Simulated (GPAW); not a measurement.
The system is ZrS2.

```
Zr S
1.0
     3.69138    0.00000    0.00000
    -1.84569    3.19683    0.00000
     0.00000    0.00000    6.04108
Zr S
1 2
Direct
  0.00000 0.00000 0.00000
  0.33333 0.66667 0.23791
  0.66667 0.33333 0.76209
```

The cell is a database's computed one.

| Property | Result |
| --- | --- |
| Program | GPAW 26.7.0 |
| Task | relaxation of cell and atoms |
| Functional | PBEsol |
| Dispersion | D3(BJ) |
| Potentials or basis | PAW data sets generated in the run's folder for this functional |
| Cutoff | 600 eV |
| Basis | pw |
| k mesh | 8 × 8 × 5 |
| Occupations | fermi-dirac, width 0.05 eV |
| Spin | no spin polarisation |

At the start: pressure -4.9 GPa; volume 23.76 Å³/atom.

**Question.** How do energy, volume and symmetry change on relaxing?

**Answer.** Over 10 steps the energy falls by 47.3 meV/atom and the volume is 20.41 Å³/atom (-14.1 %); space group P-3m1 (No. 164, to 0.05 Å).

The path:
```csv
step,energy change (eV),largest force (eV/Å),pressure (GPa),volume (Å³)
1,0.0000,0.1585,-4.90,71.29
2,-0.0209,0.0207,-3.93,70.55
3,-0.0563,0.4666,-0.18,67.81
4,-0.0620,0.4516,-0.07,67.49
5,-0.0987,0.0294,-0.08,64.19
6,-0.1011,0.0227,-0.24,64.26
7,-0.1298,0.0757,-1.55,63.59
8,-0.1396,0.0995,-1.19,61.99
9,-0.1416,0.0286,-0.37,61.41
10,-0.1418,0.0048,0.01,61.22
```

Final structure:
```
CELL_PARAMETERS angstrom
3.57496 0.00000 0.00000
-1.78748 3.09601 0.00000
0.00000 0.00000 5.53135
ATOMIC_POSITIONS crystal
Zr 0.00000 0.00000 0.00000
S 0.33333 0.66667 0.26485
S 0.66667 0.33333 0.73515
```

Caveat: the real-space grid changes only in steps as the cell moves.

Cost: the PBEsol+D3(BJ) cell relaxation behind this (3 atoms in its input) needed 4.5 min of wall time on one thread of Intel Xeon Platinum 8488C (Sapphire Rapids). The host was shared, so the time is rough.
